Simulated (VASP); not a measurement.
MnAu under changes of volume

One of the cells (16.834 Å³/atom); the others are scaled copies at fixed shape and fractional positions:

```
Au Mn
1.0
     3.22900    0.00000    0.00000
     0.00000    3.22900    0.00000
     0.00000    0.00000    3.22900
Au Mn
1 1
Direct
  0.00000 0.00000 0.00000
  0.50000 0.50000 0.50000
```

The cell comes from a database or a generator and needn't be the stable form of this composition.

```yaml
Program: VASP 6.6.1
Functional: PBE
Potentials_or_basis: VASP PAW PBE potentials, release 64 (Au, Mn_pv)
Cutoff: 520 eV
k_mesh: 8 × 8 × 8
Occupations: fermi-dirac, width 0.05 eV
Spin: collinear spin, ferromagnetic start
Starting_moments: "[0.0, 4.0] μB"
```

```csv
volume (Å³/atom),energy over the lowest point (meV/atom),pressure (GPa),moment (μB per cell)
15.513,25.54,8.5,3.91
15.843,11.20,5.5,3.96
16.173,2.72,2.8,4.01
16.834,0.00,-1.5,4.12
17.164,4.90,-3.4,4.16
17.494,?,?,?
```

What does the run at 17.494 Å³/atom give?

Energy over the lowest point 13.50 meV/atom; pressure -5.1 GPa; moment 4.19 μB per cell.

Worked out: A Birch-Murnaghan fit of order 3 (a polynomial in V^(-2/3)) to the other rows has its minimum at 16.60 Å³/atom with B0 = V·E''(V) = 105 GPa and B' = 5.1. It gives 13.23 meV/atom at 17.494 Å³/atom, against the run's 13.50, and -dE/dV = -4.8 GPa, against -5.1. A straight line through the other rows of the moment, of slope 0.154 μB per Å³/atom, extrapolates to 4.22 μB, against the run's 4.19.

Energies are extrapolated to zero smearing.

Timing: 6 timed runs behind this (PBE equation of state; inputs of 2 atoms) took 24 to 31 s of wall time each (median 27 s), on one MPI rank of Intel Xeon Platinum 8488C (Sapphire Rapids). Launch command: `mpirun -np 1 vasp_std > vasp.out`. The hosts were shared with other jobs.
